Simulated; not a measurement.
MnSe: the effect of functional

Crystal: MnSe.

```
Se Mn
1.0
     0.00000    2.92927    2.92927
     2.92927    0.00000    2.92927
     2.92927    2.92927    0.00000
Se Mn
1 1
Direct
  0.75000 0.75000 0.75000
  0.00000 0.00000 0.00000
```

The cell isn't the ideal one: volume scaled by 1.02.

Alike in all runs:

| Quantity | Value |
| --- | --- |
| Program | unnamed code |
| Task | single point |
| Potentials or basis | built-in PAW |
| k mesh | 8 × 8 × 8 |
| Occupations | fermi-dirac, width 0.05 eV |
| Spin | collinear spin, ferromagnetic start |
| Starting moments | [0.0, 4.0] μB |

```csv
functional,cutoff,gap on the mesh (eV),pressure (GPa),moment (μB)
LDA,420 eV (not typed: the program's choice for these potentials),none,-3.8,4.84
PBEsol,420 eV (not typed: the program's choice for these potentials),?,?,?
r2SCAN,500 eV (not typed: the program's choice for these potentials),0.64,1.9,5.00
```

What does the run with functional PBEsol give?

gap on the mesh none; pressure -1.2 GPa; moment 4.90 μB.

Caveats: a cell with one magnetic atom can't hold antiferromagnetic order, which such compounds often take; the PAW data sets come from PBE, with cores solved anew for the run's functional, which leaves a small shift of forces and pressure; semilocal functionals often make such compounds metallic where correlation or magnetic order opens a gap, which also shifts bond lengths (some runs); the magnetic or orbital state may not be the lowest (some runs).

A k mesh can miss the band edges.

A gap of «none» marks a metal or a gap under the smearing width.

Runs at the PBE level aren't shown here.

Wall-clock times with 2 atoms in the input: PBEsol single point, 5.2 s; LDA single point, 5.5 s; r2SCAN single point, 14 s. They ran on 2 threads of Arm Neoverse V1. Launch command: `dft run input.yaml --threads 2 --pin off --max-ram 5632MiB --backend cpu --events-out ev --progress --plain --runs-dir out`. Each time covers all that its run computed. The hosts were shared with other jobs. The program was a development build.
